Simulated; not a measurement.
Ti3Nb:

```xyz
4
Lattice="9.0470 0.0000 0.0000 0.0000 1.6060 2.4104 0.0000 -1.6060 2.4104" Properties=species:S:1:pos:R:3 pbc="T T T"
Nb    4.5235    0.0000    1.1312
Ti    6.7993    0.0000    3.8149
Ti    2.2477    0.0000    3.8149
Ti    0.0000    0.0000    0.8806
```

The cell comes from a database or a generator and needn't be the stable form of this composition.

Base run:

| Property | Result |
| --- | --- |
| Program | unnamed code |
| Functional | PBEsol |
| Potentials or basis | all-electron LAPW, scalar-relativistic |
| Cutoff | 232 eV |
| Density cutoff | 929 eV |
| Basis error allowed | 0.001 eV/atom |
| k mesh | 3 × 10 × 10 |
| Occupations | fermi-dirac, width 0.05 eV |
| Spin | no spin polarisation |

Its results: pressure -4.7 GPa; largest force 0.073 eV/Å.

Problem. The run is repeated on the same cell with these changes: functional from PBEsol to LDA; basis error allowed from 0.001 eV/atom to 0.002 eV/atom. What comes out?

Solution. Pressure -8.9 GPa; largest force 0.097 eV/Å.

Not every run made on this cell is shown here.

Wall-clock times with 4 atoms in the input: LDA band structure, 18 s on 2 threads of AMD EPYC 9R45 (Zen 5); PBEsol single point, 34 s on 2 threads of Intel Xeon Platinum 8488C (Sapphire Rapids). Each time covers all that its run computed. The hosts were shared, so the times are rough. The program was a development build.
